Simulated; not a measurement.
Crystal: NaCrO2.

```
Cr Na O
1.0
     1.49540    0.86337    5.25411
    -1.49540    0.86337    5.25411
     0.00000   -1.72674    5.25411
Cr Na O
1 1 2
Direct
  0.00000 0.00000 0.00000
  0.50000 0.50000 0.50000
  0.73280 0.73280 0.73280
  0.26720 0.26720 0.26720
```

The cell is a database's computed one.

Base run:

```yaml
Program: an electronic-structure code
Functional: LDA
Potentials_or_basis: built-in PAW
Cutoff: "420 eV (not typed: the program's choice for these potentials)"
k_mesh: 10 × 10 × 10
Occupations: fermi-dirac, width 0.05 eV
Spin: collinear spin, ferromagnetic start
Starting_moments: "[3.0, 0.0, 0.0, 0.0] μB"
```

Its results: band gap on the k mesh 0.86 eV, indirect (least direct gap 1.05 eV); pressure -8.4 GPa; net moment 3.00 μB per cell; site moments Cr +2.42; Na +0.00; O +0.03 μB; largest force 0.539 eV/Å.

The run is repeated on the same cell with these changes: functional from LDA to r2SCAN; cutoff from 420 eV (not typed: the program's choice for these potentials) to 500 eV (not typed: the program's choice for these potentials). What comes out?

Band gap on the k mesh 2.47 eV, indirect (least direct gap 2.70 eV); pressure -0.2 GPa; net moment 3.00 μB per cell; site moments Cr +2.47; Na -0.00; O +0.03 μB; largest force 0.095 eV/Å.

r2SCAN gives the wider gap, since meta-GGAs in the generalised Kohn-Sham scheme recover part of the derivative discontinuity.

Caveats: a cell with one magnetic atom can't hold antiferromagnetic order, which such compounds often take; the PAW data sets come from PBE, with cores solved anew for the run's functional, which leaves a small shift of forces and pressure; the magnetic or orbital state may not be the lowest (some runs).

Wall times with 4 atoms in the input: LDA band structure, 17 s; r2SCAN band structure, 29 s. They ran on 2 threads of Intel Xeon at 2.7 GHz. Launch command: `dft run input.yaml --threads 2 --pin off --max-ram 5632MiB --backend cpu --events-out ev --progress --plain --runs-dir out`. Each time covers all that its run computed. The hosts were shared with other jobs. The program was a development build.
